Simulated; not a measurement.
## Calculated Ti-49 NMR of the central transition for TiH6O2F6

Cell: a computed structure from the Materials Project (it need not be an observed phase).

Space group P321 (No. 150); a = 5.6274, c = 5.5440 Å, γ = 120.00°.

| site | Wyckoff | site symmetry | x | y | z |
| --- | --- | --- | --- | --- | --- |
| Ti | 1a | 32. | 0.0000 | 0.0000 | 0.0000 |
| H | 6g | 1 | 0.1603 | 0.4916 | 0.2775 |
| O | 2d | 3.. | 0.3333 | 0.6667 | 0.3266 |
| F | 6g | 1 | 0.3005 | 0.0864 | 0.2087 |

One atom of each set is listed.

Computed with an electronic-structure code: DFT, PBEsol, plane waves and PAW, scalar-relativistic, 420 eV cutoff, Γ-centred 5×5×5 k-points, Fermi–Dirac smearing 0.02 eV.

Ti-49 has I = 7/2 and Q = 247.0 mb (Pyykkö 2018); at 35.2 T its Larmor frequency is ν₀ = 84.6 MHz. Only the quadrupole interaction is simulated: positions count from each site's isotropic chemical shift, and J coupling is left out, as are shift anisotropy and dipolar coupling, which fast spinning averages.

Problem. Give C_Q, η, the quadrupolar product P_Q = |C_Q|(1 + η²/3)^½, the second-order isotropic shift and the breadth of the pattern (fast magic-angle spinning) for each Ti site.

Solution. 

```
site    first shell  C_Q (MHz)     η  P_Q (MHz)  δ_QIS (ppm)  breadth (kHz)
  Ti  6 F at 1.90 Å      -23.8  0.00       23.8         -202           36.6
```

δ_QIS = −(ν_Q²/30ν₀²)[I(I+1) − 3/4](1 + η²/3) × 10⁶ ppm with ν_Q = 3|C_Q|/[2I(2I−1)]; it falls as 1/B₀² in ppm, and the breadth as 1/B₀ in kHz.

The broadest static pattern spans 89 kHz. The table holds for spinning faster than that; slower spinning leaves sidebands.

An axis of threefold or higher order runs through Ti, so V_zz lies along it and η is zero.

The largest force is 0.5 eV/Å, so the atoms aren't at the calculated equilibrium and relaxing them would move these values.

Hardware: 1 thread of Intel Xeon Platinum 8488C (Sapphire Rapids) (x86_64; 90 cores open to the job, memory cap 2.5 GiB, no GPU), a shared host with a load of 0.6 a core. Wall time 18 s, CPU time 18 s, peak memory 0.53 GiB.
